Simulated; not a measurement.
Runs of the program on TaC. The structure is cubic, space group Fm-3m (No. 225). Conventional cell: a = 4.446 Å, b = 4.446 Å, c = 4.446 Å, α = 90.00°, β = 90.00°, γ = 90.00°. Around Ta (site symmetry m-3m) lie 6 C at 2.22 Å. Around C (site symmetry m-3m) lie 6 Ta at 2.22 Å.

```tsv
task	level	potentials or basis	spin	cell	k mesh	cutoff (eV)	pressure (GPa)	V0 of scaled cells (Å³/atom)	B0 (GPa)
relaxation of cell and atoms	BLYP+D4	all-electron LAPW, scalar-relativistic	off	relaxed	10 × 10 × 10	-	0.0	-	-
equation of state	LDA	all-electron LAPW, scalar-relativistic	off	as given	10 × 10 × 10	-	-	(a)	356
band structure	PBEsol	all-electron LAPW, relativistic spinors	SOC, no magnetisation	as given	7 × 7 × 7	330	(b)	-	-
band structure	RPBE	all-electron LAPW, scalar-relativistic	off	as given	10 × 10 × 10	330	10.9	-	-
equation of state	r2SCAN	all-electron LAPW, scalar-relativistic	off	as given	10 × 10 × 10	-	-	11.10	336
```

Alike in all rows: smearing fermi-dirac 0.05 eV; basis error allowed 0.001 eV/atom.

Q: Estimate the missing entries.

A: (a) 10.74; (b) -2.1.

Caveats: the k mesh is thin for a metal, which can move the energy by tens of meV per atom (some runs).

Runs at the PBE level aren't shown here.

Run times: 5 timed runs behind this (inputs of 2 atoms) needed 13 s to 2 min of wall time each (median 73 s), on one thread of various Arm Neoverse and Intel Xeon processors. Of these: RPBE band structure, 13 s; r2SCAN equation of state, 2 min. Each time covers all that its run computed. The hosts were shared, so the times are rough. The program was a development build.
